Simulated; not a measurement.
Theory: DFT PBE, scalar-relativistic, plane waves, PAW. Settings: cutoff 420 eV, Γ-centred meshes no coarser than 0.19 Å⁻¹ for metals and 0.3 Å⁻¹ for insulators (2π included), Gaussian smearing.

Temperature and zero-point effects are left out. The comparison covers the computed candidates alone. For metals, differences of a few meV/atom aren't resolved. No run is spin-polarised.

20 distinct structures were compared, and only named types are asked about.

Which is lower for Sr, the omega or the hcp structure, and by how much?

The hcp structure, by 55 meV/atom. It takes 55.3 Å³/atom against 55.3.

Which is lower for Sr, the fcc or the omega structure, and by how much?

The fcc structure, by 58 meV/atom. It takes 54.6 Å³/atom against 55.3.

Which is lower for Sr, the beta-tungsten (A15) or the samarium (9R) structure, and by how much?

The samarium (9R) structure, by 30 meV/atom. It takes 55.1 Å³/atom against 55.2.

Cost: 42 of the runs behind this (PBE cell relaxation) took 1.7 s to 24 min of wall time each (median 46 s), on 1 to 4 threads of various AMD EPYC, Arm Neoverse and Intel Xeon processors (where recorded). Some hosts were shared, so the times are rough. The program was a development build.
